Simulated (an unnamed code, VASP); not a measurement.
Given: the input of a run of the unnamed code on Ir.

input.yaml

```yaml
crystal:
  lattice:
    - [0.0, 1.9282864624, 1.9282864624]
    - [1.9282864624, 0.0, 1.9282864624]
    - [1.9282864624, 1.9282864624, 0.0]
  atoms:
    - { symbol: Ir, position: [0.0, 0.0, 0.0] }
hamiltonian:
  xc: r2scan
  pseudopotentials: { kind: paw }
kpoints:
  mp_grid: { grid: [12, 12, 12] }
scf:
  occupations: { method: fermi_dirac, width: 0.05 }
output:
  forces: true
  stress: true
  eigenvalues: true
```

Potentials or basis: unnamed-code PAW.

Run with:

```console
$ dft run input.yaml --threads 2 --pin off --max-ram 5632MiB --backend cpu --events-out ev --progress --plain --runs-dir out
```

**Question.** Translate it to VASP 6.6.1. Potentials there: VASP PAW PBE potentials, release 64 (Ir).

**Answer.** As run (the cutoff follows the program's own potentials):

The input POSCAR:

```
Ir
1.0
    0.0000000000      1.9282864624      1.9282864624
    1.9282864624      0.0000000000      1.9282864624
    1.9282864624      1.9282864624      0.0000000000
Ir
1
Direct
    0.0000000000      0.0000000000      0.0000000000
```

INCAR.step1

```
PREC = Accurate
ENCUT = 520
ISMEAR = -1
SIGMA = 0.05
LREAL = False
LASPH = True
NELM = 60
NBANDS = 10
GGA = PE
ALGO = Normal
EDIFF = 1E-4
LWAVE = True
LCHARG = False
```

Contents of INCAR.step2:

```
PREC = Accurate
ENCUT = 520
EDIFF = 1E-6
ISMEAR = -1
SIGMA = 0.05
LREAL = False
LASPH = True
NELM = 60
ALGO = Normal
ISIF = 2
LWAVE = False
LCHARG = True
METAGGA = R2SCAN
LMIXTAU = True
LELF = True
LVHAR = True
NBANDS = 10
ISTART = 1
```

Contents of KPOINTS:

```
regular mesh
0
Gamma
  12 12 12
```

Potentials or basis: VASP PAW PBE potentials, release 64 (Ir).

Launch:

```bash
$ cat potpaw_PBE.64/Ir/POTCAR > POTCAR
$ cp INCAR.step1 INCAR
$ mpirun -np 1 vasp_std > vasp.out
$ cp INCAR.step2 INCAR
$ mpirun -np 1 vasp_std > vasp.out
```

Both were run:

|  | VASP | unnamed code | unnamed code less VASP |
| --- | --- | --- | --- |
| gap on the k mesh at the Fermi level (eV) | none | none | - |
| pressure (GPa) | -1.6 | -4.0 | -2.35 |

A gap of «none» marks a metal or a gap that the smearing closes. With one functional, cell and mesh, what is left measures potentials, basis and numerics. The two sets of potentials don't hold the same shells in valence.

Caveats: the PAW data sets were made with another functional, which shifts forces and pressure a little (VASP); the PAW data sets come from PBE, with cores solved anew for the run's functional, which leaves a small shift of forces and pressure (unnamed code). The runs have no spin-orbit coupling, so splittings on Ir are missing.

How long it took:

|  | unnamed code | VASP |
| --- | --- | --- |
| wall time | 1.3 s | not given |
| run on | 2 threads | 1 core |
| processor | Arm Neoverse V1 | Intel Xeon Platinum 8559C (Emerald Rapids) |
| launch command | `dft run input.yaml --threads 2 --pin off --max-ram 5632MiB --backend cpu --events-out ev --progress --plain --runs-dir out` | `mpirun -np 1 vasp_std > vasp.out` |

Each time is that of a single run on a host shared with other jobs, which can slow it. A time includes anything else that the run computed. The unnamed code was a development build.
